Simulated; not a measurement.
Working through a comparison of functionals at one structure of NaTiS2, space group P-3m1

Program: an electronic-structure code, Python API.

Notebook, run cell by cell (the value of a cell's last expression is shown):

In [1]:
```python
import warnings

import dft as az
from ase import Atoms

warnings.simplefilter('ignore', az.DeckWarning)
```

In [2]:
```python
atoms = Atoms(
    ['Na', 'Ti', 'S', 'S'],
    scaled_positions=[
        (0.0, 0.0, 0.5),
        (0.0, 0.0, 0.0),
        (2 / 3, 1 / 3, 0.78894246),
        (1 / 3, 2 / 3, 0.21105754),
    ],
    cell=[
        (3.55738217, 0.0, 0.0),
        (-1.77869109, 3.08078333, 0.0),
        (0.0, 0.0, 6.72081712),
    ],
    pbc=True,
)
xtal = az.Crystal.from_ase(atoms)
```

In [3]:
```python
calculation = (
    xtal.calculation()
    .kpoints(7, 7, 3, center='gamma')
    .basis(550)
    .occupations(az.OccupationsMethod.FERMI_DIRAC, width=0.1)
)
```

In [4]:
```python
rows = []
for value in ['lda', 'pbesol', 'blyp']:
    summary = calculation.functional(value).run(threads=1).report
    rows.append((value, summary['free_energy_ev'] / len(summary['lattice']['sites']), summary['n_iterations'], summary['n_kpoints']))
```

In [5]:
```python
print('  functional   F/atom (eV)    iterations      k-points')
for row in rows:
    print(f'{str(row[0]):>12s}  {row[1]:12.5f}  {row[2]:12d}  {row[3]:12d}')
```
```text
  functional   F/atom (eV)    iterations      k-points
         lda   -1415.42544             8            20
      pbesol   -1431.29785             7            20
        blyp   -1453.54702             7            20
```

The run is spin-unpolarised. BLYP can be off by several per cent in the lattices of metals, and by several GPa in the pressure at a fixed cell. For a metal this k-point mesh is coarse: on a finer one energies can move by several to tens of meV an atom and pressures by half a GPa or more, differences at one mesh by less. This cell is a computed structure, which may not be the phase found in nature. Total energies of different functionals can't be compared; pressures, moments and gaps at this one structure can. Hardware and time: 12 s on 1 thread of Intel(R) Xeon(R) Platinum 8259CL CPU @ 2.50GHz (Skylake/Cascade Lake) (shared host), peak memory 0.47 GiB.
